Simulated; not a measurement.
## Compressing BiTeBr

Method: DFT PBE, scalar-relativistic, plane waves, PAW. Run with 420 eV cutoff, 9×9×4 k-mesh, Gaussian smearing of 0.02 eV, no spin polarisation.

Starting point, cell and atoms relaxed:

```xyz
3
Lattice="4.3463 0.0000 0.0000 -2.1731 3.7640 0.0000 0.0000 0.0000 7.2178" Properties=species:S:1:pos:R:3 pbc="T T T"
Bi    0.0000    0.0000    0.0363
Te    0.0000    2.5093    1.7781
Br    2.1731    1.2547    5.4034
```

Cell and atoms are relaxed at each pressure within the symmetry of the start, at zero temperature, so transitions that lower the symmetry aren't seen. The k-mesh given is that at zero pressure and may differ at others. a, b and c are the lengths of the cell vectors above. Gaps are Kohn–Sham gaps over the whole zone.

Spin-orbit coupling is left out, which matters for the bands and energies of heavy elements.

Pressures computed: 2, 5, 10, 20 GPa.

(1) At which pressure does the cell have a = 4.040, b = 4.040 and c = 6.081 Å?

## Answers

(1) About 10 GPa, where V/V0 = 0.728 and the gap is 0.87 eV.

Cost: 9 of the runs behind this (inputs of 3 atoms) took 17 to 96 s of wall time each (median 44 s), on one thread of Intel Xeon at 2.5 GHz (Skylake/Cascade Lake), where recorded. Of these: PBE cell relaxation, 96 s. Some hosts were shared, and the program was a development build.
